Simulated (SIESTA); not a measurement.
The system is MnSe.

```
Se Mn
1.0
     0.00000    2.91000    2.91000
     2.91000    0.00000    2.91000
     2.91000    2.91000    0.00000
Se Mn
1 1
Direct
  0.75000 0.75000 0.75000
  0.00000 0.00000 0.00000
```

- Program: SIESTA 5.4.2
- Task: single point
- Functional: PBE
- Potentials or basis: PseudoDojo 0.4 standard (PBE files)
- Basis: DZP (energy shift 0.002 Ry)
- Grid cutoff: 800 Ry
- Energy shift: 0.002 Ry
- k mesh: 8 × 8 × 8
- Occupations: fermi-dirac, width 0.05 eV
- Spin: collinear spin, ferromagnetic start
- Starting moments: [0.0, 4.0] μB

On this cell: pressure 4.4 GPa; largest force zero by symmetry; net moment 4.96 μB per cell; site moments Se +0.11; Mn +4.84 μB; band gap on the k mesh none (metal or under the smearing width).

The same run follows on a disturbed copy (atoms moved at random, drawn with an rms of 0.05 Å):

```
Se Mn
1.0
     0.00000    2.91000    2.91000
     2.91000    0.00000    2.91000
     2.91000    2.91000    0.00000
Se Mn
1 1
Direct
  0.74046 0.76411 0.75328
  0.98277 0.00222 0.01638
```

Q: What changes?

A: The energy (extrapolated to zero smearing) moves by +5.6 meV/atom; pressure 4.5 GPa; largest force 0.377 eV/Å; net moment 4.96 μB per cell; site moments Se +0.11; Mn +4.84 μB; band gap on the k mesh none (metal or under the smearing width).

Forces on the atoms (eV/Å):
```
Se   0.043  0.103 -0.359
Mn  -0.043 -0.103  0.359
```

Stress tensor (GPa, compression positive):
```
 4.55  1.72 -0.47
 1.72  4.54 -0.16
-0.47 -0.16  4.42
```

Caveats: semicore shells carry a single zeta, which can move pressures by several GPa and volumes by a few percent; the basis of atomic orbitals isn't converged, which shifts pressures, moduli and gaps; a cell with one magnetic atom can't hold antiferromagnetic order, which such compounds often take; semilocal functionals often make such compounds metallic where correlation or magnetic order opens a gap, which also shifts bond lengths.

Two timed runs behind this (PBE single point; inputs of 2 atoms) took 1.9 min of wall time each, on one thread of Arm Neoverse N1. Launch command of the longer: `siesta MnSe.fdf > MnSe.out 2>&1`. The hosts were shared, so the times are rough.
